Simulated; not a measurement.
# Al4C3: a relaxation, part 2 of 2

The task: find the equilibrium cell of Al4C3.

DFT PBEsol, scalar-relativistic, plane waves, PAW.

## 3. The relaxation

input.yaml reads:

```yaml
crystal:
  lattice:
    - [1.6645003098, 0.9609997019, 8.32667]
    - [-1.6645003098, 0.9609997019, 8.32667]
    - [0.0, -1.9219994038, 8.32667]
  atoms:
    - { symbol: Al, position: [0.128, 0.128, 0.128] }
    - { symbol: Al, position: [0.872, 0.872, 0.872] }
    - { symbol: Al, position: [0.293, 0.293, 0.293] }
    - { symbol: Al, position: [0.707, 0.707, 0.707] }
    - { symbol: C, position: [0.217, 0.217, 0.217] }
    - { symbol: C, position: [0.783, 0.783, 0.783] }
    - { symbol: C, position: [0.0, 0.0, 0.0] }
basis:
  ecutwfc: 420
kpoints:
  mp_grid: { grid: [12, 12, 12] }
hamiltonian:
  xc: pbesol
scf:
  occupations: { method: gaussian, width: 0.02 }
output:
  forces: true
  stress: true
  eigenvalues: true
relax:
  adjacent_minimum: "off"
  f_tol: 0.005
  max_steps: 80
  cell: { stress_tol: 0.05 }
```

Launch:

```
$ dft run input.yaml --threads 4 --pin off --max-ram 9216MiB --backend cpu --events-out ev --progress --plain --runs-dir out
```

Log:

```text
Warning: RAYON_NUM_THREADS=4 ignored (pool sized by the plan → 4); use --threads N
basis.fft_grid_basis auto: the FFT boxes are laid along the combinations [[1, 0, -1], [0, 1, -1], [0, 0, 1]] of the cell's own vectors, 3.329, 3.329 and 8.546 Å long. The dense box has 24×24×60 points. Along the cell's own vectors, as sized, it would have 60×60×60, 6.25 times as many. Of the 12 symmetry operations that the crystal satisfies within crystal.symmetry.tolerance (time reversal apart; of a slab, those that keep its plane) the dense box along the cell's own vectors carries 12, and the one as laid loses 8 of those. basis.fft_grid_basis: typed keeps the cell's own vectors: state it where this run's energies or levels are differenced outside the engine with another run's, or held beside a run that keeps those vectors.
Engine: dft, aarch64-unknown-linux-gnu
Pseudopotentials: kind: paw
Pseudopotential: Al, paw, valence charge 3, recommended cutoff 420 eV (normal), Al.paw
Pseudopotential: C, paw, valence charge 4, recommended cutoff 420 eV (normal), C.paw
Functional definition: PBEsol
  exchange = pbesol_x
  correlation = pbesol_c
Crystal: 7 atoms, lattice volume = 79.915 Å³
Basis set: ecut = 420 eV, 1569 PW (Γ), FFT grids on a1−a3, a2−a3, a3, exchange–correlation on 48×48×120 points (8 copies of the dense FFT grid, shifted against one another)
Bands: 19, of which v1, the nominal top of the filled ones, is band 12 counted from 1 (11 counted from 0)
Symmetry: 12 space group operations
Space group: R-3m (ITA 166), of the structure as read, at distance tolerance 4.3e-5 Å
k-points: 189 of 1728
Non-local potential: Al, projectors of the file, l = 0: 2, l = 1: 2, l = 2: 1
Non-local potential: C, projectors of the file, l = 0: 2, l = 1: 2, l = 2: 1
PAW form: soft (Blöchl's): semilocal exchange-correlation on the pseudo side does not see the compensation charge
PAW frozen core: Al, regenerated for the run's functional, and the local potential with it (the file was generated under x = pbe(κ = 0.804, μ = 0.2195149727645171), c = pbe(β = 0.06672455060314922))
PAW frozen core: C, regenerated for the run's functional, and the local potential with it (the file was generated under x = pbe(κ = 0.804, μ = 0.2195149727645171), c = pbe(β = 0.06672455060314922))
PAW one-centre angular grid: Al, 110 points (default); XC on 64 Gauss nodes
PAW one-centre angular grid: C, 110 points (default); XC on 64 Gauss nodes
Initial density: superposition of atomic densities (neutral atoms: chi_scale 0, normalization atom), corrected by the library's trained network
Initial wavefunctions: pseudopotential atomic-orbital guess
Functional: x = pbesol(κ = 0.804, μ = 0.12345679012345678), c = pbesol(β = 0.046)
SCF iter   1: F=—  HF=-2838.901985 eV  |F-HF|=—  |Δ(HF+E_count)|=         —  Δρ=6.46e-3  dr2=4.49e-2  ethr=1.77e-3  ⟨swp⟩=6.6  Hψ=21657  notcnv=0  defer=11
preconditioner: auto → none  [insulator: Δε(μ)=1.307 eV  Ē_g=10.308 eV  σ=0.020 eV  W_gap=1.00  n_scr=10 (ndim 8)  ℏωp=20.3 eV  f_vac=0.000  D(μ)=0.00/eV (n_scr^D=0)  ε∞_Penn≈4.9]
SCF iter   2: F=—  HF=-2838.889386 eV  |F-HF|=—  |Δ(HF+E_count)|=   1.26e-2  Δρ=1.33e-3  dr2=1.98e-3  ethr=1.87e-4  ⟨swp⟩=2.9  Hψ=7907  notcnv=0  defer=395
SCF iter   3: F=—  HF=-2838.889057 eV  |F-HF|=—  |Δ(HF+E_count)|=   3.30e-4  Δρ=3.88e-4  dr2=1.05e-4  ethr=8.24e-6  ⟨swp⟩=2.4  Hψ=5158  notcnv=0  defer=402
SCF iter   4: F=—  HF=-2838.889060 eV  |F-HF|=—  |Δ(HF+E_count)|=   3.22e-6  Δρ=1.34e-4  dr2=3.23e-5  ethr=4.36e-7  ⟨swp⟩=2.0  Hψ=4853  notcnv=0  defer=402
SCF iter   5: F=—  HF=-2838.889025 eV  |F-HF|=—  |Δ(HF+E_count)|=   3.46e-5  Δρ=3.80e-5  dr2=1.07e-6  ethr=1.35e-7  ⟨swp⟩=2.0  Hψ=4591  notcnv=0  defer=402
SCF iter   6: F=-2838.889025 eV  HF=-2838.889025 eV  |F-HF|=4.23e-9  |Δ(HF+E_count)|=   1.45e-7  Δρ=7.53e-6  dr2=3.49e-8  ethr=4.17e-10  ⟨swp⟩=9.2  Hψ=17045  notcnv=0
SCF 1 converged in 6 iterations: F = -2838.889025 eV  dr2 = 3.49e-8
relax step   1: F+E_penalty+E_count = -2838.88902531 eV  Δ(F+E_penalty+E_count) = +0.000e0 eV  max|allowed force component| = 5.885e-1 eV/Å  Δτ_max = 0.0000 Å  P = +1.150 GPa  Ω = 79.915 Å³  (6 SCF iters, dr2 threshold 1.00e-7 eV, accepted)
Crystal: 7 atoms, lattice volume = 80.151 Å³
Basis set: ecut = 420 eV, 1575 PW (Γ), FFT grids on a1−a3, a2−a3, a3, exchange–correlation on 48×48×120 points (8 copies of the dense FFT grid, shifted against one another)
Initial density: handed on by an earlier stage of this run
Initial wavefunctions: those handed on with the density
iter 1 solved again at ethr=2.12e-5 eV; its pass at ethr=3.10e-3 eV (dr2=5.08e-3 eV) is discarded
SCF iter   1: F=—  HF=-2838.919643 eV  |F-HF|=—  |Δ(HF+E_count)|=         —  Δρ=1.96e-3  dr2=5.28e-3  ethr=2.12e-5  ⟨swp⟩=2.4  Hψ=22522  notcnv=0
preconditioner: auto → none  [insulator: Δε(μ)=1.267 eV  Ē_g=10.333 eV  σ=0.020 eV  W_gap=1.00  n_scr=10 (ndim 8)  ℏωp=20.3 eV  f_vac=0.000  D(μ)=0.00/eV (n_scr^D=0)  ε∞_Penn≈4.9]
SCF iter   2: F=—  HF=-2838.918378 eV  |F-HF|=—  |Δ(HF+E_count)|=   1.26e-3  Δρ=6.47e-4  dr2=7.46e-4  ethr=2.12e-5  ⟨swp⟩=2.5  Hψ=6627  notcnv=0
SCF iter   3: F=—  HF=-2838.918230 eV  |F-HF|=—  |Δ(HF+E_count)|=   1.47e-4  Δρ=3.51e-4  dr2=5.91e-5  ethr=3.11e-6  ⟨swp⟩=2.2  Hψ=4950  notcnv=0
SCF iter   4: F=—  HF=-2838.918171 eV  |F-HF|=—  |Δ(HF+E_count)|=   5.96e-5  Δρ=1.22e-4  dr2=5.68e-6  ethr=2.46e-7  ⟨swp⟩=1.4  Hψ=4121  notcnv=0
iter 5 did not close the SCF: its close was put off for the readings that it lacked (scf_convergence_deferred on its scf_iter line)
SCF iter   5: F=-2838.918171 eV  HF=-2838.918171 eV  |F-HF|=5.99e-9  |Δ(HF+E_count)|=   6.15e-7  Δρ=1.44e-5  dr2=7.18e-8  ethr=2.37e-8  ⟨swp⟩=2.0  Hψ=5541  notcnv=0
SCF iter   6: F=-2838.918171 eV  HF=-2838.918171 eV  |F-HF|=1.92e-10  |Δ(HF+E_count)|=   1.70e-8  Δρ=1.02e-6  dr2=5.50e-10  ethr=2.99e-10  ⟨swp⟩=2.0  Hψ=10860  notcnv=0
SCF 2 converged in 6 iterations: F = -2838.918171 eV  dr2 = 5.50e-10
relax step   2: F+E_penalty+E_count = -2838.91817145 eV  Δ(F+E_penalty+E_count) = -2.915e-2 eV  max|allowed force component| = 2.519e-1 eV/Å  Δτ_max = 0.0240 Å  P = +0.476 GPa  Ω = 80.151 Å³  energy of the carried Pulay correction = -3.374e-4 eV  (6 SCF iters, dr2 threshold 7.00e-7 eV, accepted)
Crystal: 7 atoms, lattice volume = 80.416 Å³
Basis set: ecut = 420 eV, 1599 PW (Γ), FFT grids on a1−a3, a2−a3, a3, exchange–correlation on 48×48×120 points (8 copies of the dense FFT grid, shifted against one another)
iter 1 solved again at ethr=4.97e-5 eV; its pass at ethr=3.10e-3 eV (dr2=1.19e-2 eV) is discarded
SCF iter   1: F=—  HF=-2838.929972 eV  |F-HF|=—  |Δ(HF+E_count)|=         —  Δρ=2.41e-3  dr2=1.27e-2  ethr=4.97e-5  ⟨swp⟩=2.2  Hψ=20736  notcnv=0
preconditioner: auto → none  [insulator: Δε(μ)=1.258 eV  Ē_g=10.316 eV  σ=0.020 eV  W_gap=1.00  n_scr=10 (ndim 8)  ℏωp=20.3 eV  f_vac=0.000  D(μ)=0.00/eV (n_scr^D=0)  ε∞_Penn≈4.9]
SCF iter   2: F=—  HF=-2838.926838 eV  |F-HF|=—  |Δ(HF+E_count)|=   3.13e-3  Δρ=7.21e-4  dr2=2.30e-3  ethr=4.97e-5  ⟨swp⟩=3.0  Hψ=6940  notcnv=0
SCF iter   3: F=—  HF=-2838.926343 eV  |F-HF|=—  |Δ(HF+E_count)|=   4.95e-4  Δρ=3.52e-4  dr2=7.28e-5  ethr=9.56e-6  ⟨swp⟩=2.3  Hψ=5680  notcnv=0
SCF iter   4: F=—  HF=-2838.926257 eV  |F-HF|=—  |Δ(HF+E_count)|=   8.61e-5  Δρ=7.67e-5  dr2=2.07e-6  ethr=3.03e-7  ⟨swp⟩=2.6  Hψ=5729  notcnv=0
iter 5 did not close the SCF: its close was put off for the readings that it lacked (scf_convergence_deferred on its scf_iter line)
SCF iter   5: F=-2838.926257 eV  HF=-2838.926257 eV  |F-HF|=1.67e-8  |Δ(HF+E_count)|=   5.04e-7  Δρ=8.65e-6  dr2=4.69e-8  ethr=8.64e-9  ⟨swp⟩=1.2  Hψ=3878  notcnv=0
SCF iter   6: F=-2838.926257 eV  HF=-2838.926257 eV  |F-HF|=1.48e-10  |Δ(HF+E_count)|=   2.79e-9  Δρ=1.26e-6  dr2=6.82e-10  ethr=1.95e-10  ⟨swp⟩=2.1  Hψ=11242  notcnv=0
the search or the solves at the SCF's close seem to have found levels that the self-consistency loop had missed (the run counts 1). By its estimate they hold under 1e-12 electrons; where the run keeps them, the occupations were computed again with them
SCF 3 converged in 6 iterations: F = -2838.926257 eV  dr2 = 6.82e-10
relax step   3: F+E_penalty+E_count = -2838.92625726 eV  Δ(F+E_penalty+E_count) = -8.086e-3 eV  max|allowed force component| = 7.504e-2 eV/Å  Δτ_max = 0.0234 Å  P = -0.104 GPa  Ω = 80.416 Å³  energy of the carried Pulay correction = -7.145e-4 eV  (6 SCF iters, dr2 threshold 7.00e-7 eV, accepted)
Crystal: 7 atoms, lattice volume = 80.380 Å³
iter 1 solved again at ethr=6.19e-6 eV; its pass at ethr=3.10e-3 eV (dr2=1.48e-3 eV) is discarded
SCF iter   1: F=—  HF=-2838.927913 eV  |F-HF|=—  |Δ(HF+E_count)|=         —  Δρ=8.93e-4  dr2=1.64e-3  ethr=6.19e-6  ⟨swp⟩=3.2  Hψ=21388  notcnv=0
preconditioner: auto → none  [insulator: Δε(μ)=1.256 eV  Ē_g=10.319 eV  σ=0.020 eV  W_gap=1.00  n_scr=16 (ndim 8)  ℏωp=20.3 eV  f_vac=0.000  D(μ)=0.00/eV (n_scr^D=0)  ε∞_Penn≈4.9]
SCF iter   2: F=—  HF=-2838.927558 eV  |F-HF|=—  |Δ(HF+E_count)|=   3.55e-4  Δρ=3.45e-4  dr2=2.02e-4  ethr=6.19e-6  ⟨swp⟩=2.0  Hψ=5858  notcnv=0
SCF iter   3: F=—  HF=-2838.927430 eV  |F-HF|=—  |Δ(HF+E_count)|=   1.29e-4  Δρ=1.67e-4  dr2=2.18e-5  ethr=8.41e-7  ⟨swp⟩=2.0  Hψ=5057  notcnv=0
SCF iter   4: F=—  HF=-2838.927424 eV  |F-HF|=—  |Δ(HF+E_count)|=   5.75e-6  Δρ=4.44e-5  dr2=1.09e-6  ethr=9.08e-8  ⟨swp⟩=2.2  Hψ=5776  notcnv=0
iter 5 did not close the SCF: its close was put off for the readings that it lacked (scf_convergence_deferred on its scf_iter line)
SCF iter   5: F=-2838.927424 eV  HF=-2838.927424 eV  |F-HF|=1.91e-9  |Δ(HF+E_count)|=   1.83e-7  Δρ=8.55e-6  dr2=2.08e-8  ethr=4.56e-9  ⟨swp⟩=2.6  Hψ=5781  notcnv=0
SCF iter   6: F=-2838.927424 eV  HF=-2838.927424 eV  |F-HF|=3.96e-11  |Δ(HF+E_count)|=   2.97e-9  Δρ=9.09e-7  dr2=1.99e-10  ethr=8.65e-11  ⟨swp⟩=1.2  Hψ=10556  notcnv=0
SCF 4 converged in 6 iterations: F = -2838.927424 eV  dr2 = 1.99e-10
relax step   4: F+E_penalty+E_count = -2838.92742379 eV  Δ(F+E_penalty+E_count) = -1.167e-3 eV  max|allowed force component| = 5.628e-2 eV/Å  Δτ_max = 0.0051 Å  P = -0.076 GPa  Ω = 80.380 Å³  energy of the carried Pulay correction = -6.641e-4 eV  (6 SCF iters, dr2 threshold 7.00e-7 eV, accepted)
Crystal: 7 atoms, lattice volume = 80.360 Å³
iter 1 solved again at ethr=1.14e-7 eV; its pass at ethr=3.10e-3 eV (dr2=2.75e-5 eV) is discarded
SCF iter   1: F=—  HF=-2838.927639 eV  |F-HF|=—  |Δ(HF+E_count)|=         —  Δρ=1.49e-4  dr2=2.92e-5  ethr=1.14e-7  ⟨swp⟩=2.2  Hψ=20586  notcnv=0
preconditioner: auto → none  [insulator: Δε(μ)=1.247 eV  Ē_g=10.316 eV  σ=0.020 eV  W_gap=1.00  n_scr=10 (ndim 8)  ℏωp=20.3 eV  f_vac=0.000  D(μ)=0.00/eV (n_scr^D=0)  ε∞_Penn≈4.9]
SCF iter   2: F=—  HF=-2838.927558 eV  |F-HF|=—  |Δ(HF+E_count)|=   8.08e-5  Δρ=5.15e-5  dr2=2.89e-6  ethr=1.14e-7  ⟨swp⟩=2.0  Hψ=5162  notcnv=0
SCF iter   3: F=—  HF=-2838.927558 eV  |F-HF|=—  |Δ(HF+E_count)|=   7.14e-7  Δρ=2.34e-5  dr2=6.50e-7  ethr=1.20e-8  ⟨swp⟩=2.1  Hψ=5128  notcnv=0
iter 4 did not close the SCF: its close was put off for the readings that it lacked (scf_convergence_deferred on its scf_iter line)
SCF iter   4: F=-2838.927557 eV  HF=-2838.927557 eV  |F-HF|=3.26e-9  |Δ(HF+E_count)|=   1.18e-7  Δρ=7.84e-6  dr2=2.55e-8  ethr=2.71e-9  ⟨swp⟩=2.3  Hψ=4568  notcnv=0
iter 5 did not close the SCF: its close was put off for the readings that it lacked (scf_convergence_deferred on its scf_iter line)
SCF iter   5: F=-2838.927557 eV  HF=-2838.927557 eV  |F-HF|=3.77e-10  |Δ(HF+E_count)|=  6.96e-10  Δρ=1.44e-6  dr2=1.08e-9  ethr=1.06e-10  ⟨swp⟩=2.2  Hψ=5376  notcnv=0
SCF iter   6: F=-2838.927557 eV  HF=-2838.927557 eV  |F-HF|=2.73e-12  |Δ(HF+E_count)|=  2.68e-11  Δρ=8.81e-8  dr2=5.21e-12  ethr=4.48e-12  ⟨swp⟩=1.0  Hψ=9765  notcnv=0
SCF 5 converged in 6 iterations: F = -2838.927557 eV  dr2 = 5.21e-12
relax step   5: F+E_penalty+E_count = -2838.92755740 eV  Δ(F+E_penalty+E_count) = -1.336e-4 eV  max|allowed force component| = 4.357e-3 eV/Å  Δτ_max = 0.0017 Å  P = -0.021 GPa  Ω = 80.360 Å³  energy of the carried Pulay correction = -6.354e-4 eV  (6 SCF iters, dr2 threshold 1.98e-7 eV, accepted)
Initial wavefunctions: pseudopotential atomic-orbital guess (no wavefunctions were taken with the density)
iter 1 solved again at ethr=9.52e-8 eV; its pass at ethr=3.10e-3 eV (dr2=2.29e-5 eV) is discarded
SCF iter   1: F=—  HF=-2838.928250 eV  |F-HF|=—  |Δ(HF+E_count)|=         —  Δρ=1.98e-5  dr2=5.50e-8  ethr=9.52e-8  ⟨swp⟩=3.0  Hψ=32503  notcnv=0
preconditioner: auto → none  [insulator: Δε(μ)=1.250 eV  Ē_g=10.316 eV  σ=0.020 eV  W_gap=1.00  n_scr=10 (ndim 8)  ℏωp=20.3 eV  f_vac=0.000  D(μ)=0.00/eV (n_scr^D=0)  ε∞_Penn≈4.9]
SCF iter   2: F=—  HF=-2838.928178 eV  |F-HF|=—  |Δ(HF+E_count)|=   7.22e-5  Δρ=9.67e-6  dr2=1.69e-8  ethr=2.29e-10  ⟨swp⟩=2.0  Hψ=5861  notcnv=0
SCF iter   3: F=—  HF=-2838.928178 eV  |F-HF|=—  |Δ(HF+E_count)|=   1.75e-8  Δρ=4.43e-6  dr2=3.88e-9  ethr=7.06e-11  ⟨swp⟩=2.0  Hψ=5039  notcnv=0
SCF iter   4: F=—  HF=-2838.928178 eV  |F-HF|=—  |Δ(HF+E_count)|=   4.71e-9  Δρ=9.53e-7  dr2=1.62e-10  ethr=1.62e-11  ⟨swp⟩=2.6  Hψ=5005  notcnv=0
iter 5 did not close the SCF: its close was put off for the readings that it lacked (scf_convergence_deferred on its scf_iter line)
SCF iter   5: F=-2838.928178 eV  HF=-2838.928178 eV  |F-HF|=6.37e-12  |Δ(HF+E_count)|=  2.50e-10  Δρ=1.34e-7  dr2=1.23e-11  ethr=1.00e-12  ⟨swp⟩=2.7  Hψ=5611  notcnv=0
SCF iter   6: F=-2838.928178 eV  HF=-2838.928178 eV  |F-HF|=0.00e0  |Δ(HF+E_count)|=  2.73e-12  Δρ=3.64e-8  dr2=5.04e-13  ethr=1.00e-12  ⟨swp⟩=2.6  Hψ=10526  notcnv=0
SCF 6 converged in 6 iterations: F = -2838.928178 eV  dr2 = 5.04e-13
relax step   6: F+E_penalty+E_count = -2838.92817789 eV  Δ(F+E_penalty+E_count) = -6.205e-4 eV  max|allowed force component| = 4.325e-3 eV/Å  Δτ_max = 0.0000 Å  P = -0.008 GPa  Ω = 80.360 Å³  stress off target by 3.67e-2 GPa  SCF on the basis re-selected at this cell (its energy is not comparable with the rows above)  (6 SCF iters)
basis re-selected at this cell: Δ(F+E_penalty+E_count) = -6.205e-4 eV, ΔP = +0.013 GPa vs the last step (what re-selecting the basis moved, of the pressure what is left beyond the Pulay correction that the steps carried, after the strain that the cell walked since its last selection, with what the two solves' SCF thresholds leave and, on support functions, any second-order correction that the steps lacked; it is no measure of the basis error at this ecutwfc). This SCF's stress stands 3.67e-2 GPa from its target on what of the cell is left free (relax.cell.stress_tol is 5.00e-2 GPa) and its largest allowed force component is 4.32e-3 eV/Å (relax.f_tol is 5.00e-3 eV/Å): within both
SCF converged after 6 iterations
Free energy (F): -2838.928178 eV
Harris-Foulkes:  -2838.928178 eV  (|F-HF|=0.00e0)
Internal energy: -2838.928178 eV  (E = F + TS)
E sigma→0 (E₀):  -2838.928178 eV
Fermi energy:    8.703985 eV
--- Per-component energies (eV) ---
  E_band       = 68.311542
  E_kinetic    = 370.009482
  E_local      = -321.822036  (includes V_loc(G=0)·N_el)
  E_nonlocal   = 120.572828
  E_hartree    = 117.512835
  E_xc         = -305.475031
  E_vxc        = -300.865789  (∫ρ·V_xc dr)
  E_paw        = -2105.066722  (= ΣΔE_a)
  E_vpaw       = -34.608621  (= ΣTr[D̂ρ^β])
  E_aug_tail   = 0.000012  (compensation charges beyond the density's cutoff)
  E_ewald      = -714.799403
  E_core_change = 0.139858  (= ΣΔE_core)
  E_smearing   = -0.000000  (= −TS)
  E_closure    = 0.000000  (closes the sum)
  Σ components = -2838.928178   (vs F -2838.928178, Δ=0.00e0)
--- Forces (eV/Å), atoms counted from 1 ---
  atom   1  Al     0.00000000     0.00000000     0.00058094
  atom   2  Al     0.00000000    -0.00000000    -0.00058094
  atom   3  Al     0.00000000     0.00000000    -0.00432486
  atom   4  Al    -0.00000000    -0.00000000     0.00432486
  atom   5  C     -0.00000000    -0.00000000     0.00354175
  atom   6  C      0.00000000     0.00000000    -0.00354175
  atom   7  C      0.00000000     0.00000000     0.00000000
  max |Σ_I F_I| component: 1.39e-17 eV/Å
--- Stress (GPa, compression-positive) ---
        0.006281       0.000000      -0.000000
        0.000000       0.006281      -0.000000
       -0.000000      -0.000000      -0.036713
  P = ⅓ Tr σ = -0.0081 GPa (-0.081 kbar)
--- Band table (eV; the first three rows and the last of 189) ---
  k-point 0: bands = ["-5.5810", "-4.3786", "-3.2268", "2.3871", "2.7260", "6.8443", "6.8443", "7.2812", "7.2812", "7.7225", "8.0791", "8.0791", "11.0886", "12.1415", "13.5515", "13.6346", "13.6346", "15.1995", "15.8515"]
  k-point 1: bands = ["-5.4799", "-4.2915", "-3.1396", "2.4030", "2.8483", "6.2507", "6.6858", "6.8410", "7.1555", "7.6183", "7.7505", "8.0494", "11.4754", "12.4417", "13.1425", "13.9462", "13.9874", "14.8403", "15.1881"]
  k-point 2: bands = ["-5.1804", "-4.0346", "-2.8887", "2.4922", "3.1048", "4.9925", "5.9208", "6.3173", "6.6978", "6.8481", "7.5869", "7.9387", "11.6211", "12.4902", "13.3808", "13.6493", "14.3355", "14.7328", "15.2617"]
  k-point 188: bands = ["-5.3523", "-4.9352", "-2.6228", "0.8398", "5.4066", "5.8277", "6.8040", "6.8040", "7.3737", "7.3737", "8.0192", "8.0192", "11.3453", "12.9446", "13.5571", "13.7436", "13.7436", "14.6853", "15.5896"]
--- Relaxed structure (5 steps of the walk, 5 accepted, 1 SCFs on fresh bases) ---
  F+E_penalty+E_count = -2838.92817789 eV   max|allowed force component| = 4.325e-3 eV/Å   (the final SCF, on the basis selected at the relaxed cell)
  cell:  # Å, volume = 80.3601 Å³
    - [1.6690488715922265, 0.9636258153044125, 8.327439780317683]
    - [-1.6690488715922265, 0.9636258153044125, 8.327439780317683]
    - [-1.0513020005487764e-33, -1.9272516306088274, 8.327439780317683]
  atoms:
    - { symbol: Al, position: [0.12992560236677933, 0.12992560236677933, 0.12992560236677933] }
    - { symbol: Al, position: [0.8700743976332207, 0.8700743976332207, 0.8700743976332205] }
    - { symbol: Al, position: [0.2934802291789361, 0.2934802291789361, 0.2934802291789361] }
    - { symbol: Al, position: [0.7065197708210639, 0.7065197708210639, 0.7065197708210639] }
    - { symbol: C, position: [0.21665701773348256, 0.21665701773348256, 0.2166570177334825] }
    - { symbol: C, position: [0.7833429822665176, 0.7833429822665176, 0.7833429822665174] }
    - { symbol: C, position: [3.3482153652470516e-20, 3.3482153652470413e-20, 3.348215365247017e-20] }
```

Run time: 24 s. Hardware: 4 threads of Arm Neoverse V1, shared host; peak memory 0.56 GiB.

Step by step:

```
step  E - E(step 1) (eV/cell)  largest force component (eV/Å)  pressure (GPa)  volume (Å³)
   1                   0.0000                          0.5885            1.15        79.92
   2                  -0.0291                          0.2519            0.48        80.15
   3                  -0.0372                          0.0750           -0.10        80.42
   4                  -0.0384                          0.0563           -0.08        80.38
   5                  -0.0385                          0.0044           -0.02        80.36
   6                  -0.0392                          0.0043           -0.01        80.36
```

Step 1 is the start. Step 6 repeats the geometry before it on a plane-wave basis chosen anew for that cell, so its energy need not be comparable with the rows above.

Lengths and angles in the start's conventional setting:

|  | before | after | change |
| --- | --- | --- | --- |
| a (Å) | 3.329 | 3.338 | +0.3 % |
| b (Å) | 3.329 | 3.338 | +0.3 % |
| c (Å) | 24.980 | 24.982 | 0.0 % |
| volume (Å³/atom) | 11.42 | 11.48 | +0.6 % |
| shortest distance (Å) | 1.898 | 1.919 | +1.1 % |
| space group (0.01 Å) | R-3m | R-3m | same |

Forces and stress were held to the start's 12 operations: a distortion of lower symmetry was not tested.

## 4. What came out

What follows sums up all 2 parts. Changes of volume or cell count from the first structure of part 1.

| quantity | value |
| --- | --- |
| relaxed cell (conventional) | a = 3.338 Å, b = 3.338 Å, c = 24.982 Å, α = 90.00°, β = 90.00°, γ = 120.00° |
| space group (0.01 Å) | R-3m (No. 166) |
| volume | 11.48 Å³/atom |
| formation energy (elements from runs with the same settings, not shown) | -0.09 eV/atom |
| gap on the mesh | 1.25 eV |

What this shows: The relaxed volume is 0.6 % larger than at the start.

These are semilocal Kohn-Sham gaps, which aren't the measured quantity. Such gaps usually fall short of the measured ones.
